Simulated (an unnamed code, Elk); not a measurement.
**AgCl: computed DOS**

```yaml
crystal:
  lattice:
    - [3.43397, 0.00000, 0.00000]
    - [0.00000, 3.43397, 0.00000]
    - [0.00000, 0.00000, 3.43397]
  atoms:
    - { symbol: Ag, position: [0.00000, 0.00000, 0.00000] }
    - { symbol: Cl, position: [0.50000, 0.50000, 0.50000] }
```

The cell is the one relaxed in the Materials Project (mp-726265), not relaxed further here; entries there can be hypothetical.

Theory: DFT, TB-mBJ exchange potential with LDA correlation, all-electron APW+lo, Dirac cores, scalar-relativistic bands (Elk 11.2.3 with local patches).

Numerical set-up: a Γ-centred 7×7×7 k mesh, Fermi–Dirac smearing of 0.0272 eV, R·Kmax = 8 on the mean sphere radius, lmax = 10, no spin polarisation; local orbitals for empty d or f shells were added to the species files; the unnamed code's LAPW agrees with Elk's plain run of this crystal within 0.15 eV in the gap (where the two part, Elk's levels and gaps are left out).

States per eV and cell, averaged over 0.6 eV, from -4.4 to 3.5 eV, with energies (bin centres) from the valence-band top; empty bins are left out. The partial columns, the largest 3 alone, are parts inside the muffin-tin spheres by angular momentum, or the part between the spheres (interstitial), summed over atoms of an element.

```
E (eV)  total  Ag d  Cl p  interstitial
  -4.2   0.49  0.05  0.24          0.17
  -3.6   3.15  0.48  1.58          0.97
  -3.1   2.43  0.53  1.20          0.64
  -2.5   2.94  0.95  1.33          0.61
  -1.9   2.87  1.90  0.60          0.35
  -1.3   7.77  7.01  0.27          0.42
  -0.8   5.12  3.89  0.87          0.32
  -0.2   2.90  1.65  1.01          0.22
   3.3   0.02  0.00  0.00          0.01
```

Q: Which of the resolved shells contributes most in the top eV of the valence band?

A: Ag d, with 69 % of all states there; Cl p follows with 23 %.

Q: Where is the centre of the filled Ag d states between -14 eV and the top of the filled states?

A: -1.37 eV from the valence-band top.

Wall-clock times with 2 atoms in the input: unnamed code, 10 s, on one thread of various Arm Neoverse and Intel Xeon processors. Time covers all that its run computed. The hosts were shared, and the unnamed code was a development build.
